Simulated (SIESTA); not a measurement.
The system is ZrO2.

```
Zr O
1.0
     5.26000    0.00000    0.00000
     0.00000    5.06800    0.00000
     0.00000    0.00000    5.07700
Zr O
4 8
Direct
  0.53000 0.73300 0.25000
  0.47000 0.26700 0.75000
  0.03000 0.26700 0.25000
  0.97000 0.73300 0.75000
  0.72900 0.46300 0.50000
  0.27100 0.53700 0.00000
  0.22900 0.53700 0.50000
  0.77100 0.46300 0.00000
  0.86100 0.93200 0.39400
  0.13900 0.06800 0.89400
  0.36100 0.06800 0.39400
  0.63900 0.93200 0.89400
```

Measurements of this composition are mostly on another form, of space group No. 14.

Base run:

```yaml
Program: SIESTA 5.4.2
Functional: PBE
Potentials_or_basis: PseudoDojo 0.4 standard (PBE files)
Basis: DZ (energy shift 0.003 Ry; two zetas on semicore shells)
Grid_cutoff: 800 Ry
Energy_shift: 0.003 Ry
k_mesh: 4 × 4 × 4
Occupations: fermi-dirac, width 0.05 eV
Spin: no spin polarisation
```

Its results: band gap on the k mesh 3.69 eV, indirect (least direct gap 3.83 eV); pressure 11.9 GPa; largest force 0.369 eV/Å.

Q: After a change of settings the same cell gave: band gap on the k mesh 3.29 eV, indirect (least direct gap 3.42 eV); pressure 14.1 GPa; largest force 0.433 eV/Å. Which change was it?
A. basis from DZ (energy shift 0.003 Ry; two zetas on semicore shells) to TZDP (energy shift 0.003 Ry; two zetas on semicore shells)
B. basis from DZ (energy shift 0.003 Ry; two zetas on semicore shells) to SZP (energy shift 0.003 Ry)
C. basis from DZ (energy shift 0.003 Ry; two zetas on semicore shells) to SZ (energy shift 0.003 Ry)
D. basis from DZ (energy shift 0.003 Ry; two zetas on semicore shells) to DZP (energy shift 0.003 Ry; two zetas on semicore shells)

A: B.

Caveats: the basis of atomic orbitals isn't converged, which shifts pressures, moduli and gaps; the basis has no polarisation orbitals (some runs).

Run times: 7 timed runs behind this (PBE band structure; inputs of 12 atoms) needed 67 s to 9 min of wall time each (median 4.1 min), on one thread of Intel Xeon Platinum 8488C (Sapphire Rapids). Launch command of the longest: `siesta < ZrO2.fdf > ZrO2.out 2>&1`. The hosts were shared with other jobs.
